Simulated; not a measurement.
# ScAs: all-electron results

```
CELL_PARAMETERS angstrom
0.00000 2.74350 2.74350
2.74350 0.00000 2.74350
2.74350 2.74350 0.00000
ATOMIC_POSITIONS crystal
Sc 0.00000 0.00000 0.00000
As 0.50000 0.50000 0.50000
```

Atom numbers follow the list: Sc1, As2.

The cell is COD entry 9008711, as deposited and not checked against the literature; nothing was relaxed. It differs from other determinations.

Methods: DFT, PBE, all-electron LAPW, scalar-relativistic; DFT, PBE, PAW with the program's default frozen-core files, scalar-relativistic.

For LAPW: a Γ-centred 10×10×10 k mesh, Fermi–Dirac smearing of 0.03 eV, basis error target 0.5 meV/atom, no spin polarisation. PAW takes a cutoff of 420 eV at this cell. The runs share mesh, smearing and spin set-up. Values come from LAPW unless marked.

```json
{"Pressure at this cell": "-0.16 GPa", "Band gap": "none: bands cross the Fermi level, a metal", "Bader charges (from the PAW run)": "Sc1 +1.58, As2 -1.58 e", "Volume per atom": "20.65 Å³"}
```

(1) Give the computed value. Löwdin charges (with 0.06 e of the cell spilling out of the atomic basis, so their sizes and signs hang on that basis).

(2) Predict this quantity. Density of states at the Fermi level (0.2 eV bin).

Answers

(1) Sc1 0.73, As2 -0.67 e.

(2) 0.23 states/eV per cell.

Run times: of two timed runs behind this (inputs of 2 atoms), the shorter took 15 s of wall time and the longer 23 s, on one thread (processor not recorded). Launch command: `dft run input.yaml --threads 1 --pin off --max-ram 2048MiB --backend cpu --events-out ev --progress --plain --runs-dir out`. The program was a development build.
